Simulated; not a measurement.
input.yaml

```yaml
crystal:
  lattice:
    - [6.24, 0.0, 0.0]
    - [0.0, 6.43, 0.0]
    - [0.0, 0.0, 4.2]
  atoms:
    - { symbol: Ca, position: [0.0, 0.0, 0.0] }
    - { symbol: Ca, position: [0.5, 0.5, 0.5] }
    - { symbol: Cl, position: [0.275, 0.325, 0.0] }
    - { symbol: Cl, position: [0.725, 0.675, 0.0] }
    - { symbol: Cl, position: [0.775, 0.175, 0.5] }
    - { symbol: Cl, position: [0.225, 0.825, 0.5] }
basis:
  ecutwfc: 420
kpoints:
  mp_grid: { grid: [4, 4, 6] }
hamiltonian:
  xc: lda
scf:
  occupations: { method: gaussian, width: 0.02 }
output:
  forces: true
  stress: true
  eigenvalues: true
relax:
  adjacent_minimum: "off"
  f_tol: 0.005
  max_steps: 80
  cell: { stress_tol: 0.05 }
```

Command:
```bash
dft run input.yaml --threads 1 --pin off --max-ram 2560MiB --backend cpu --events-out ev --progress --plain --runs-dir out
```

The calculation used an electronic-structure code, DFT LDA, scalar-relativistic, plane waves, PAW.

Part of what the program printed, abridged (iterations and final results):

```
SCF iter   1: F=—  HF=-7735.919096 eV  |F-HF|=—  |Δ(HF+E_count)|=         —  Δρ=6.10e-3  dr2=6.77e-2  ethr=1.77e-3  ⟨swp⟩=10.6  Hψ=6392  notcnv=0
SCF iter   2: F=—  HF=-7735.901207 eV  |F-HF|=—  |Δ(HF+E_count)|=   1.79e-2  Δρ=3.12e-3  dr2=1.39e-2  ethr=1.41e-4  ⟨swp⟩=2.4  Hψ=1939  notcnv=0  defer=42
SCF iter   3: F=—  HF=-7735.897506 eV  |F-HF|=—  |Δ(HF+E_count)|=   3.70e-3  Δρ=5.19e-4  dr2=3.20e-4  ethr=2.90e-5  ⟨swp⟩=2.1  Hψ=1597  notcnv=0  defer=68
SCF iter   4: F=—  HF=-7735.897548 eV  |F-HF|=—  |Δ(HF+E_count)|=   4.13e-5  Δρ=8.23e-5  dr2=1.62e-5  ethr=6.67e-7  ⟨swp⟩=2.0  Hψ=1588  notcnv=0  defer=68
SCF iter   5: F=—  HF=-7735.897556 eV  |F-HF|=—  |Δ(HF+E_count)|=   8.09e-6  Δρ=2.82e-5  dr2=1.80e-6  ethr=3.38e-8  ⟨swp⟩=2.0  Hψ=1579  notcnv=0  defer=68
SCF iter   6: F=-7735.897556 eV  HF=-7735.897556 eV  |F-HF|=1.19e-8  |Δ(HF+E_count)|=   6.96e-8  Δρ=4.85e-6  dr2=7.34e-8  ethr=2.08e-10  ⟨swp⟩=8.4  Hψ=5715  notcnv=0
SCF 1 converged in 6 iterations: F = -7735.897556 eV  dr2 = 7.34e-8
relax step   1: F+E_penalty+E_count = -7735.89755574 eV  Δ(F+E_penalty+E_count) = +0.000e0 eV  max|allowed force component| = 1.745e-1 eV/Å  Δτ_max = 0.0000 Å  P = -2.736 GPa  Ω = 168.517 Å³  (6 SCF iters, dr2 threshold 1.00e-7 eV, accepted)
Crystal: 6 atoms, lattice volume = 154.755 Å³
Basis set: ecut = 420 eV, 2989 PW (Γ)
Initial density: handed on by an earlier stage of this run
Initial wavefunctions: those handed on with the density
SCF iter   1: F=—  HF=-7736.060109 eV  |F-HF|=—  |Δ(HF+E_count)|=         —  Δρ=4.84e-3  dr2=9.47e-2  ethr=1.89e-4  ⟨swp⟩=1.0  Hψ=6119  notcnv=0
SCF iter   2: F=—  HF=-7736.026582 eV  |F-HF|=—  |Δ(HF+E_count)|=   3.35e-2  Δρ=2.36e-3  dr2=2.21e-2  ethr=1.89e-4  ⟨swp⟩=3.2  Hψ=1963  notcnv=0
SCF iter   3: F=—  HF=-7736.016795 eV  |F-HF|=—  |Δ(HF+E_count)|=   9.79e-3  Δρ=6.10e-4  dr2=1.40e-3  ethr=4.61e-5  ⟨swp⟩=3.4  Hψ=2060  notcnv=0
SCF iter   4: F=—  HF=-7736.016365 eV  |F-HF|=—  |Δ(HF+E_count)|=   4.30e-4  Δρ=1.54e-4  dr2=5.03e-5  ethr=2.92e-6  ⟨swp⟩=2.1  Hψ=1716  notcnv=0
SCF iter   5: F=—  HF=-7736.016376 eV  |F-HF|=—  |Δ(HF+E_count)|=   1.11e-5  Δρ=3.94e-5  dr2=2.92e-6  ethr=1.05e-7  ⟨swp⟩=2.2  Hψ=1460  notcnv=0
SCF iter   6: F=-7736.016378 eV  HF=-7736.016378 eV  |F-HF|=8.40e-8  |Δ(HF+E_count)|=   1.80e-6  Δρ=6.31e-6  dr2=8.72e-8  ethr=1.25e-9  ⟨swp⟩=6.2  Hψ=4572  notcnv=0
SCF 2 converged in 6 iterations: F = -7736.016378 eV  dr2 = 8.72e-8
relax step   2: F+E_penalty+E_count = -7736.01637760 eV  Δ(F+E_penalty+E_count) = -1.188e-1 eV  max|allowed force component| = 9.501e-2 eV/Å  Δτ_max = 0.0433 Å  P = +0.530 GPa  Ω = 154.755 Å³  energy of the carried Pulay correction = +2.654e-4 eV  (6 SCF iters, dr2 threshold 6.00e-7 eV, accepted)
Crystal: 6 atoms, lattice volume = 156.218 Å³
Basis set: ecut = 420 eV, 3033 PW (Γ)
SCF iter   1: F=—  HF=-7736.026154 eV  |F-HF|=—  |Δ(HF+E_count)|=         —  Δρ=1.14e-3  dr2=2.07e-3  ethr=4.25e-6  ⟨swp⟩=2.4  Hψ=6094  notcnv=0
SCF iter   2: F=—  HF=-7736.025635 eV  |F-HF|=—  |Δ(HF+E_count)|=   5.20e-4  Δρ=5.96e-4  dr2=5.40e-4  ethr=4.25e-6  ⟨swp⟩=2.5  Hψ=1878  notcnv=0
SCF iter   3: F=—  HF=-7736.025485 eV  |F-HF|=—  |Δ(HF+E_count)|=   1.50e-4  Δρ=1.05e-4  dr2=2.92e-5  ethr=1.12e-6  ⟨swp⟩=2.9  Hψ=1964  notcnv=0
SCF iter   4: F=—  HF=-7736.025480 eV  |F-HF|=—  |Δ(HF+E_count)|=   5.12e-6  Δρ=2.56e-5  dr2=1.28e-6  ethr=6.09e-8  ⟨swp⟩=2.4  Hψ=1683  notcnv=0
SCF iter   5: F=-7736.025480 eV  HF=-7736.025480 eV  |F-HF|=3.43e-8  |Δ(HF+E_count)|=   3.03e-7  Δρ=6.06e-6  dr2=6.94e-8  ethr=1.25e-9  ⟨swp⟩=6.2  Hψ=4320  notcnv=0
SCF 3 converged in 5 iterations: F = -7736.025480 eV  dr2 = 6.94e-8
relax step   3: F+E_penalty+E_count = -7736.02547986 eV  Δ(F+E_penalty+E_count) = -9.102e-3 eV  max|allowed force component| = 3.558e-2 eV/Å  Δτ_max = 0.0335 Å  P = -0.045 GPa  Ω = 156.218 Å³  energy of the carried Pulay correction = +2.362e-4 eV  (5 SCF iters, dr2 threshold 6.00e-7 eV, accepted)
Crystal: 6 atoms, lattice volume = 155.703 Å³
Basis set: ecut = 420 eV, 3029 PW (Γ)
SCF iter   1: F=—  HF=-7736.029702 eV  |F-HF|=—  |Δ(HF+E_count)|=         —  Δρ=1.13e-3  dr2=1.39e-3  ethr=2.42e-6  ⟨swp⟩=2.5  Hψ=6039  notcnv=0
SCF iter   2: F=—  HF=-7736.029454 eV  |F-HF|=—  |Δ(HF+E_count)|=   2.48e-4  Δρ=5.52e-4  dr2=2.48e-4  ethr=2.42e-6  ⟨swp⟩=2.0  Hψ=1512  notcnv=0
SCF iter   3: F=—  HF=-7736.029452 eV  |F-HF|=—  |Δ(HF+E_count)|=   2.13e-6  Δρ=1.05e-4  dr2=9.70e-6  ethr=5.17e-7  ⟨swp⟩=2.0  Hψ=1512  notcnv=0
SCF iter   4: F=—  HF=-7736.029454 eV  |F-HF|=—  |Δ(HF+E_count)|=   2.05e-6  Δρ=1.24e-5  dr2=2.80e-7  ethr=2.02e-8  ⟨swp⟩=2.1  Hψ=1659  notcnv=0
SCF iter   5: F=-7736.029454 eV  HF=-7736.029454 eV  |F-HF|=4.41e-9  |Δ(HF+E_count)|=   3.37e-8  Δρ=4.09e-6  dr2=3.16e-8  ethr=1.68e-10  ⟨swp⟩=5.4  Hψ=4491  notcnv=0
SCF 4 converged in 5 iterations: F = -7736.029454 eV  dr2 = 3.16e-8
relax step   4: F+E_penalty+E_count = -7736.02945398 eV  Δ(F+E_penalty+E_count) = -3.974e-3 eV  max|allowed force component| = 3.162e-2 eV/Å  Δτ_max = 0.0413 Å  P = -0.075 GPa  Ω = 155.703 Å³  energy of the carried Pulay correction = +2.464e-4 eV  (5 SCF iters, dr2 threshold 8.04e-8 eV, accepted)
Crystal: 6 atoms, lattice volume = 152.820 Å³
Basis set: ecut = 420 eV, 2985 PW (Γ)
SCF iter   1: F=—  HF=-7736.028699 eV  |F-HF|=—  |Δ(HF+E_count)|=         —  Δρ=5.35e-3  dr2=3.59e-2  ethr=7.44e-5  ⟨swp⟩=1.6  Hψ=6367  notcnv=0
SCF iter   2: F=—  HF=-7736.021577 eV  |F-HF|=—  |Δ(HF+E_count)|=   7.12e-3  Δρ=2.56e-3  dr2=6.13e-3  ethr=7.44e-5  ⟨swp⟩=2.0  Hψ=1683  notcnv=0
SCF iter   3: F=—  HF=-7736.021284 eV  |F-HF|=—  |Δ(HF+E_count)|=   2.93e-4  Δρ=5.34e-4  dr2=2.61e-4  ethr=1.28e-5  ⟨swp⟩=2.0  Hψ=1557  notcnv=0
SCF iter   4: F=—  HF=-7736.021356 eV  |F-HF|=—  |Δ(HF+E_count)|=   7.24e-5  Δρ=7.48e-5  dr2=1.10e-5  ethr=5.44e-7  ⟨swp⟩=2.2  Hψ=1662  notcnv=0
SCF iter   5: F=—  HF=-7736.021358 eV  |F-HF|=—  |Δ(HF+E_count)|=   1.71e-6  Δρ=2.37e-5  dr2=9.26e-7  ethr=2.30e-8  ⟨swp⟩=2.0  Hψ=1648  notcnv=0
SCF iter   6: F=-7736.021358 eV  HF=-7736.021358 eV  |F-HF|=2.09e-8  |Δ(HF+E_count)|=   3.64e-7  Δρ=3.57e-6  dr2=3.50e-8  ethr=1.30e-10  ⟨swp⟩=4.1  Hψ=5042  notcnv=0
SCF 5 converged in 6 iterations: F = -7736.021358 eV  dr2 = 3.50e-8
relax step   5: F+E_penalty+E_count = -7736.02135840 eV  Δ(F+E_penalty+E_count) = +8.096e-3 eV  max|allowed force component| = 5.724e-2 eV/Å  Δτ_max = 0.1971 Å  P = -0.309 GPa  Ω = 152.820 Å³  energy of the carried Pulay correction = +3.046e-4 eV  (6 SCF iters, dr2 threshold 6.25e-8 eV, rejected (line search))
Crystal: 6 atoms, lattice volume = 154.395 Å³
Basis set: ecut = 420 eV, 3001 PW (Γ)
SCF iter   1: F=—  HF=-7736.037227 eV  |F-HF|=—  |Δ(HF+E_count)|=         —  Δρ=3.62e-3  dr2=1.50e-2  ethr=3.25e-5  ⟨swp⟩=2.0  Hψ=6247  notcnv=0
SCF iter   2: F=—  HF=-7736.034397 eV  |F-HF|=—  |Δ(HF+E_count)|=   2.83e-3  Δρ=1.77e-3  dr2=2.83e-3  ethr=3.13e-5  ⟨swp⟩=2.1  Hψ=1456  notcnv=0
SCF iter   3: F=—  HF=-7736.034172 eV  |F-HF|=—  |Δ(HF+E_count)|=   2.25e-4  Δρ=3.34e-4  dr2=1.16e-4  ethr=5.89e-6  ⟨swp⟩=2.0  Hψ=1495  notcnv=0
SCF iter   4: F=—  HF=-7736.034186 eV  |F-HF|=—  |Δ(HF+E_count)|=   1.34e-5  Δρ=5.14e-5  dr2=4.52e-6  ethr=2.41e-7  ⟨swp⟩=2.8  Hψ=1698  notcnv=0
SCF iter   5: F=—  HF=-7736.034185 eV  |F-HF|=—  |Δ(HF+E_count)|=   7.37e-7  Δρ=1.59e-5  dr2=4.49e-7  ethr=9.42e-9  ⟨swp⟩=2.0  Hψ=1648  notcnv=0
SCF iter   6: F=—  HF=-7736.034185 eV  |F-HF|=—  |Δ(HF+E_count)|=   1.23e-7  Δρ=2.53e-6  dr2=1.65e-8  ethr=9.35e-10  ⟨swp⟩=2.1  Hψ=1475  notcnv=0
SCF iter   7: F=—  HF=-7736.034185 eV  |F-HF|=—  |Δ(HF+E_count)|=   1.05e-8  Δρ=3.83e-7  dr2=3.50e-10  ethr=3.43e-11  ⟨swp⟩=2.0  Hψ=1479  notcnv=0
SCF iter   8: F=-7736.034185 eV  HF=-7736.034185 eV  |F-HF|=0.00e0  |Δ(HF+E_count)|=  2.26e-10  Δρ=1.08e-7  dr2=2.32e-11  ethr=1.00e-12  ⟨swp⟩=5.2  Hψ=4144  notcnv=0
SCF 6 converged in 8 iterations: F = -7736.034185 eV  dr2 = 2.32e-11
relax step   6: F+E_penalty+E_count = -7736.03418498 eV  Δ(F+E_penalty+E_count) = -4.731e-3 eV  max|allowed force component| = 7.364e-3 eV/Å  Δτ_max = 0.0645 Å  P = -0.018 GPa  Ω = 154.395 Å³  energy of the carried Pulay correction = +2.727e-4 eV  (8 SCF iters, accepted)
Crystal: 6 atoms, lattice volume = 153.911 Å³
SCF iter   1: F=—  HF=-7736.034885 eV  |F-HF|=—  |Δ(HF+E_count)|=         —  Δρ=6.28e-4  dr2=4.81e-4  ethr=8.91e-7  ⟨swp⟩=2.1  Hψ=5994  notcnv=0
SCF iter   2: F=—  HF=-7736.034787 eV  |F-HF|=—  |Δ(HF+E_count)|=   9.83e-5  Δρ=3.08e-4  dr2=9.34e-5  ethr=8.91e-7  ⟨swp⟩=2.0  Hψ=1512  notcnv=0
SCF iter   3: F=—  HF=-7736.034775 eV  |F-HF|=—  |Δ(HF+E_count)|=   1.15e-5  Δρ=5.64e-5  dr2=3.89e-6  ethr=1.95e-7  ⟨swp⟩=2.0  Hψ=1512  notcnv=0
SCF iter   4: F=—  HF=-7736.034771 eV  |F-HF|=—  |Δ(HF+E_count)|=   4.40e-6  Δρ=8.59e-6  dr2=1.47e-7  ethr=8.10e-9  ⟨swp⟩=2.8  Hψ=1737  notcnv=0
SCF iter   5: F=—  HF=-7736.034771 eV  |F-HF|=—  |Δ(HF+E_count)|=   1.44e-8  Δρ=2.95e-6  dr2=1.63e-8  ethr=3.07e-10  ⟨swp⟩=2.0  Hψ=1648  notcnv=0
SCF iter   6: F=-7736.034771 eV  HF=-7736.034771 eV  |F-HF|=3.87e-10  |Δ(HF+E_count)|=   3.37e-9  Δρ=4.74e-7  dr2=5.30e-10  ethr=7.06e-12  ⟨swp⟩=4.8  Hψ=4058  notcnv=0
SCF 7 converged in 6 iterations: F = -7736.034771 eV  dr2 = 5.30e-10
relax step   7: F+E_penalty+E_count = -7736.03477108 eV  Δ(F+E_penalty+E_count) = -5.861e-4 eV  max|allowed force component| = 2.128e-3 eV/Å  Δτ_max = 0.0226 Å  P = -0.005 GPa  Ω = 153.911 Å³  energy of the carried Pulay correction = +2.825e-4 eV  (6 SCF iters, dr2 threshold 3.39e-9 eV, accepted)
Crystal: 6 atoms, lattice volume = 153.741 Å³
SCF iter   1: F=—  HF=-7736.034814 eV  |F-HF|=—  |Δ(HF+E_count)|=         —  Δρ=2.14e-4  dr2=5.75e-5  ethr=1.04e-7  ⟨swp⟩=2.9  Hψ=5866  notcnv=0
SCF iter   2: F=—  HF=-7736.034801 eV  |F-HF|=—  |Δ(HF+E_count)|=   1.30e-5  Δρ=1.05e-4  dr2=1.11e-5  ethr=1.04e-7  ⟨swp⟩=2.0  Hψ=1512  notcnv=0
SCF iter   3: F=—  HF=-7736.034806 eV  |F-HF|=—  |Δ(HF+E_count)|=   5.30e-6  Δρ=1.93e-5  dr2=4.66e-7  ethr=2.32e-8  ⟨swp⟩=2.0  Hψ=1512  notcnv=0
SCF iter   4: F=—  HF=-7736.034807 eV  |F-HF|=—  |Δ(HF+E_count)|=   1.28e-6  Δρ=2.90e-6  dr2=1.65e-8  ethr=9.70e-10  ⟨swp⟩=2.8  Hψ=1735  notcnv=0
SCF iter   5: F=—  HF=-7736.034807 eV  |F-HF|=—  |Δ(HF+E_count)|=   2.01e-9  Δρ=1.02e-6  dr2=1.94e-9  ethr=3.44e-11  ⟨swp⟩=2.0  Hψ=1648  notcnv=0
SCF iter   6: F=—  HF=-7736.034807 eV  |F-HF|=—  |Δ(HF+E_count)|=  2.74e-10  Δρ=1.63e-7  dr2=6.28e-11  ethr=4.05e-12  ⟨swp⟩=2.1  Hψ=1528  notcnv=0
SCF iter   7: F=-7736.034807 eV  HF=-7736.034807 eV  |F-HF|=0.00e0  |Δ(HF+E_count)|=  5.73e-11  Δρ=3.73e-8  dr2=2.37e-12  ethr=1.00e-12  ⟨swp⟩=4.1  Hψ=3379  notcnv=0
SCF 8 converged in 7 iterations: F = -7736.034807 eV  dr2 = 2.37e-12
relax step   8: F+E_penalty+E_count = -7736.03480719 eV  Δ(F+E_penalty+E_count) = -3.611e-5 eV  max|allowed force component| = 4.429e-4 eV/Å  Δτ_max = 0.0076 Å  P = +0.000 GPa  Ω = 153.741 Å³  energy of the carried Pulay correction = +2.859e-4 eV  (7 SCF iters, accepted)
Initial wavefunctions: pseudopotential atomic-orbital guess (no wavefunctions were taken with the density)
SCF iter   1: F=—  HF=-7736.034569 eV  |F-HF|=—  |Δ(HF+E_count)|=         —  Δρ=4.24e-5  dr2=3.12e-7  ethr=6.08e-7  ⟨swp⟩=3.3  Hψ=9074  notcnv=0
SCF iter   2: F=—  HF=-7736.034567 eV  |F-HF|=—  |Δ(HF+E_count)|=   2.17e-6  Δρ=2.18e-5  dr2=8.01e-8  ethr=6.50e-10  ⟨swp⟩=2.1  Hψ=1671  notcnv=0
SCF iter   3: F=—  HF=-7736.034567 eV  |F-HF|=—  |Δ(HF+E_count)|=   2.20e-8  Δρ=6.63e-7  dr2=3.39e-10  ethr=1.67e-10  ⟨swp⟩=2.0  Hψ=1152  notcnv=0
SCF iter   4: F=-7736.034567 eV  HF=-7736.034567 eV  |F-HF|=1.18e-11  |Δ(HF+E_count)|=  1.20e-10  Δρ=2.28e-7  dr2=2.43e-11  ethr=1.00e-12  ⟨swp⟩=5.9  Hψ=4433  notcnv=0
SCF 9 converged in 4 iterations: F = -7736.034567 eV  dr2 = 2.43e-11
SCF converged after 4 iterations
Free energy (F): -7736.034567 eV
Harris-Foulkes:  -7736.034567 eV  (|F-HF|=1.18e-11)
Internal energy: -7736.034567 eV  (E = F + TS)
E sigma→0 (E₀):  -7736.034567 eV
Fermi energy:    4.813571 eV
--- Per-component energies (eV) ---
  E_band       = -402.463437
  E_kinetic    = 1203.239789
  E_local      = -2663.310707  (includes V_loc(G=0)·N_el)
  E_nonlocal   = 254.756249
  E_hartree    = 878.313041
  E_xc         = -696.390786
  E_vxc        = -828.849098  (∫ρ·V_xc dr)
  E_paw        = -4133.785779  (= ΣΔE_a)
  E_vpaw       = -124.926266  (= ΣTr[D̂ρ^β])
  E_aug_tail   = 0.000386  (compensation charges beyond the density's cutoff)
  E_ewald      = -2580.185059
  E_core_change = 1.328298  (= ΣΔE_core)
  E_smearing   =  0.000000  (= −TS)
--- Forces (eV/Å), atoms counted from 1 ---
  atom   1  Ca     0.00000000     0.00000000     0.00000000
  atom   2  Ca     0.00000000     0.00000000     0.00000000
  atom   3  Cl     0.00042947    -0.00014726     0.00000000
  atom   4  Cl    -0.00042947     0.00014726     0.00000000
  atom   5  Cl     0.00042947     0.00014726     0.00000000
  atom   6  Cl    -0.00042947    -0.00014726     0.00000000
--- Stress (GPa, compression-positive) ---
        0.002514       0.000000       0.000000
        0.000000       0.000754       0.000000
        0.000000       0.000000      -0.003155
  P = ⅓ Tr σ = 0.0000 GPa (0.000 kbar)
--- Band table (eV; the first three rows and the last of 36) ---
  k-point 0: bands = ["-35.4114", "-35.4090", "-16.7945", "-16.7927", "-16.7144", "-16.7137", "-16.6975", "-16.6878", "-10.9344", "-10.4569", "-10.2426", "-10.2069", "-0.6604", "0.1372", "0.3118", "0.5813", "0.9622", "1.0576", "1.0588", "1.2345", "1.8613", "2.0706", "2.2031", "2.2261", "7.4011", "7.7348", "8.1896", "8.4167", "8.7039", "8.7640"]
  k-point 1: bands = ["-35.4101", "-35.4080", "-16.7808", "-16.7806", "-16.7335", "-16.7260", "-16.7130", "-16.7122", "-10.8376", "-10.4194", "-10.2672", "-10.2363", "-0.5020", "0.2668", "0.3676", "0.4745", "0.7935", "0.9024", "1.1090", "1.3387", "1.4284", "1.9756", "2.0664", "2.1146", "7.7860", "8.2151", "8.3078", "8.4768", "8.6180", "8.6832"]
  k-point 2: bands = ["-35.4073", "-35.4061", "-16.8039", "-16.8005", "-16.7553", "-16.7527", "-16.7120", "-16.7087", "-10.6178", "-10.3705", "-10.3150", "-10.2972", "-0.1221", "0.3373", "0.4271", "0.4563", "0.6731", "0.6808", "0.8056", "1.2386", "1.2602", "1.6638", "1.8481", "1.8552", "8.3319", "8.4361", "8.4457", "8.6512", "9.0421", "9.0617"]
  k-point 35: bands = ["-35.4055", "-35.4055", "-16.8369", "-16.8369", "-16.7409", "-16.7409", "-16.7103", "-16.7103", "-10.4131", "-10.4131", "-10.3430", "-10.3430", "-0.2695", "-0.2695", "0.0618", "0.0618", "0.9544", "0.9544", "1.1710", "1.1710", "1.8508", "1.8508", "1.8909", "1.8909", "8.3216", "8.3216", "8.4014", "8.4014", "9.3319", "9.3319"]
--- Relaxed structure (8 steps of the walk, 7 accepted, 1 SCFs on fresh bases) ---
  F+E_penalty+E_count = -7736.03456718 eV   max|allowed force component| = 4.295e-4 eV/Å   (the final SCF, on the basis selected at the relaxed cell)
  cell:  # Å, volume = 153.7413 Å³
    - [6.02337336, 0.0, 0.0]
    - [0.0, 6.30703894, 0.0]
    - [0.0, 0.0, 4.04692521]
  atoms:
    - { symbol: Ca, position: [0.0, 0.0, 0.0] }
    - { symbol: Ca, position: [0.49999999, 0.5, 0.49999999] }
    - { symbol: Cl, position: [0.25782996, 0.34597609, 0.0] }
    - { symbol: Cl, position: [0.74217003, 0.65402390, 0.0] }
    - { symbol: Cl, position: [0.75782996, 0.15402390, 0.49999999] }
    - { symbol: Cl, position: [0.24217003, 0.84597609, 0.49999999] }
```

The relaxation met its thresholds.

It took 120 s on 1 thread of Arm Neoverse V1, with other jobs on the host, peak memory 0.43 GiB.